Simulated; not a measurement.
Mo2C — quadrupolar parameters

The cell is an entry of the Crystallography Open Database (COD), ions relaxed with PBE at fixed cell.

Space group Pbcn (No. 60); a = 4.7350, b = 6.0250, c = 5.2100 Å.

```csv
site,Wyckoff,site symmetry,x,y,z
Mo,8d,1,0.2455,0.1221,0.0796
C,4c,.2.,0.0000,0.3770,0.2500
```

One atom of each set is listed.

Level of theory: DFT, PBEsol, plane waves and PAW, scalar-relativistic, 420 eV cutoff, Γ-centred 9×7×9 k-points, Fermi–Dirac smearing 0.05 eV.

C_Q = eQV_zz/h, which is 24.18 MHz for Q = 1 b and V_zz = 10²¹ V/m²; η = (V_xx − V_yy)/V_zz. ν_Q = 3|C_Q|/[2I(2I − 1)].

Mo-97: I = 5/2, Q = 255.0 mb. Q values from Pyykkö, Mol. Phys. 116, 1328 (2018).

(1) Give the quadrupolar parameters of the distinct sites.

Answers

(1) 

```tsv
site	atoms	first shell	C_Q (MHz)	η	ν_Q (MHz)
Mo	8	3 C at 2.10–2.12 Å	-35.8	0.54	5.37
```

C has no stable isotope with a ground-state quadrupole moment in the table, so these sites are left out.

At this cell the principal stresses reach 5 GPa in size with PBEsol, which can matter for small gradients. With no gap above 0.1 eV, as in a metal, the gradients can converge slowly in k. Without spin–orbit coupling (the program notes it for Mo) the gradients can shift by some per cent, and by up to a factor of two, as the program warns.

The run took 10 s of wall time (36 s of CPU time) and 1.1 GiB at its peak, on 4 threads of Intel Xeon 6975P-C (Granite Rapids) (x86_64; 16 cores open to the job, memory cap 8.0 GiB, no GPU), a shared host with a load of 0.1 a core.
